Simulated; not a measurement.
Crystal: K2Te.

```
Te K
1.0
     0.00000    4.07600    4.07600
     4.07600    0.00000    4.07600
     4.07600    4.07600    0.00000
Te K
1 2
Direct
  0.00000 0.00000 0.00000
  0.75000 0.75000 0.75000
  0.25000 0.25000 0.25000
```

| Quantity | Value |
| --- | --- |
| Program | unnamed code |
| Task | single point |
| Functional | PBE |
| Potentials or basis | built-in PAW |
| Cutoff | 420 eV (not typed: the program's choice for these potentials) |
| k mesh | 6 × 6 × 6 |
| Occupations | fermi-dirac, width 0.05 eV |
| Spin | no spin polarisation |

On this cell: pressure 0.4 GPa; largest force zero by symmetry; band gap on the k mesh 2.21 eV, indirect (least direct gap 2.26 eV).

The same run follows on a disturbed copy (atoms moved at random, drawn with an rms of 0.05 Å):

```xyz
3
Lattice="0.0000 4.0760 4.0760 4.0760 0.0000 4.0760 4.0760 4.0760 0.0000" Properties=species:S:1:pos:R:3 pbc="T T T"
Te   -0.0061    0.0171   -0.0283
K     6.1540    6.0507    6.1120
K     2.0014    2.0709    2.0013
```

**Question.** What does the disturbed cell give?

**Answer.** The energy moves by +2.7 meV/atom; pressure 0.4 GPa; largest force 0.137 eV/Å; band gap on the k mesh 2.19 eV, indirect (least direct gap 2.24 eV).

Forces in eV/Å, atoms in the order of the input:
```
Te   0.011 -0.061  0.010
K   -0.070  0.114 -0.030
K    0.059 -0.052  0.020
```

Stress tensor (GPa, compression positive):
```
 0.43  0.05 -0.17
 0.05  0.43  0.13
-0.17  0.13  0.43
```

Caveats: spin-orbit coupling is left out, which moves the levels of the heavy elements.

A k mesh can miss the band edges.

Time and hardware: of two timed runs behind this (PBE single point; inputs of 3 atoms), the shorter took 0.53 s of wall time and the longer 3.8 s, on 2 threads of AMD EPYC 9B45 (Zen 5). Launch command: `dft run input.yaml --threads 2 --pin off --max-ram 5120MiB --backend cpu --events-out ev --progress --plain --runs-dir out`. The hosts were shared with other jobs. The program was a development build.
